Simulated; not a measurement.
# How much do the gradients of Cs2ZnFeC6N6 depend on the method?

Cell: a Materials Project structure (computed, not necessarily an observed phase), atoms as given.

```
Cs Zn Fe C N
1.0
     0.00000    5.22613    5.22613
     5.22613    0.00000    5.22613
     5.22613    5.22613    0.00000
Cs Zn Fe C N
2 1 1 6 6
Direct
  0.25000 0.25000 0.25000
  0.75000 0.75000 0.75000
  0.50000 0.50000 0.50000
  0.00000 0.00000 0.00000
  0.81978 0.18022 0.81978
  0.18022 0.81978 0.81978
  0.18022 0.81978 0.18022
  0.18022 0.18022 0.81978
  0.81978 0.18022 0.18022
  0.81978 0.81978 0.18022
  0.70683 0.29317 0.29317
  0.70683 0.70683 0.29317
  0.29317 0.29317 0.70683
  0.70683 0.29317 0.70683
  0.29317 0.70683 0.29317
  0.29317 0.70683 0.70683
```

Atom numbers follow the list; atoms alike are taken as one site, whose name carries the number of the first.

First run. The numbers come from a DFT calculation (PBE, plane waves and PAW, scalar-relativistic, collinear spin, 420 eV cutoff, Γ-centred 5×5×5 k-points, Fermi–Dirac smearing 0.05 eV). Start moments as typed (μB): 3 on each Fe, none on the rest.

| site | atom | V_zz (10²¹ V/m²) | η |
| --- | --- | --- | --- |
| C | 5 | -5.53 | 0.00 |
| N | 11 | -4.89 | 0.00 |

Second run. The same atoms and settings, except that the functional is r2SCAN and the cutoff is 500 eV.

Task: What does the second run give?

Result: 

```csv
site,atom,V_zz,η,change of V_zz
C,5,-6.07,0.00,-0.54
N,11,-5.26,0.00,-0.37
```

The largest change of V_zz is on C, from -5.53 to -6.07. In per cent, |V_zz| changes by +10 on C, +8 on N (all sites that start above 0.5). Sites without a gradient aren't listed.

The start moments die out, and the run ends without spin.
For the first run: The largest force is 0.4 eV/Å, so the atoms aren't at the calculated equilibrium and relaxing them would move these values.
For the second run: The largest force is 1.3 eV/Å, so the atoms aren't at the calculated equilibrium and relaxing them would move these values. The program didn't check the stability of this electronic state in full, so a lower one may lie near.

Cost: of two timed runs behind this (inputs of 16 atoms), the shorter took 48 s of wall time and the longer 1.8 min, on one thread of Intel Xeon Platinum 8488C (Sapphire Rapids). Launch command: `dft run input.yaml --threads 1 --pin off --max-ram 2560MiB --backend cpu --events-out ev --progress --plain --runs-dir out`. The hosts were shared, and the program was a development build.
